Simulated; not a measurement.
Defects on Zn sites of ZnO

Host: ZnO (wurtzite type, P6_3mc), a cell from the COD. Each run holds one defect in a supercell and relaxes the ions at the host's lattice; DFT with the program (plane waves and PAW, scalar-relativistic, PBE). Charged cells have a uniform background.

| defect | cell charge | atoms in the cell | neighbours in the host (Å) | after relaxing (Å) | change (%) | gap on the mesh (eV) | absolute moment (μB) |
| --- | --- | --- | --- | --- | --- | --- | --- |
| Ag for Zn | -1 | 32 | 4 O at 1.98 | 2.22–2.26 | +13.9 | none | run without spin |
| Cd for Zn | 0 | 48 | 4 O at 1.98 | ? | ? | ? | run without spin |
| Sn for Zn | 0 | 48 | 4 O at 1.98 | 2.12–2.21 | +9.7 | 0.5 | run without spin |
| Eu for Zn | 0 | 32 | 4 O at 1.98 | 2.19–2.25 | +11.7 | none | 6.9 |
| Gd for Zn | +1 | 32 | 4 O at 1.98 | 2.13–2.18 | +8.4 | 0.9 | 7.1 |
| Pb for Zn | 0 | 32 | 4 O at 1.98 | 2.24–2.43 | +15.6 | 1.1 | run without spin |

Question: Estimate the withheld values for Cd for Zn.

Answer: after relaxing (Å): 2.15–2.17; change (%): +9.0; gap on the mesh (eV): 0.7. The neighbours move outwards in every case. The widest shell is that of Pb for Zn (+15.6 %), the tightest that of Gd for Zn (+1) (+8.4 %). Over the substituted atoms the rank correlation of the mean distance with the covalent radius of the new atom is 0.09; the charge of the cells differs too.

The perfect cells hold 32 to 48 atoms, so the defects feel their images, and rows with different cells compare less closely. No gap above 0.1 eV remains in the cells of Ag for Zn (-1) and Eu for Zn, so the state there may be spread over the cell or only partly filled; the count of electrons, a small gap of the host in PBE or the small cell can cause that. The open d or f shell of Eu and Gd is treated in PBE without a Hubbard term. The calculated pressure of the neutral cells reaches 10 GPa. The atoms started on their sites, so minima off the site may be missed. Runs in which the defect rebuilt its surroundings (a neighbour moved by more than 0.75 Å, or the shell split) are left out, so the table shows the tamer cases.

Timing: 6 timed runs behind this (inputs of 32 to 48 atoms) took 2 to 7.8 min of wall time each (median 3.5 min), on 1 to 4 threads of various AMD EPYC, Arm Neoverse and Intel Xeon processors. Launch command of the longest: `dft run input.yaml --threads 1 --pin off --max-ram 3072MiB --backend cpu --events-out ev --progress --plain --runs-dir out`. The machines were shared, and the program was a development build.
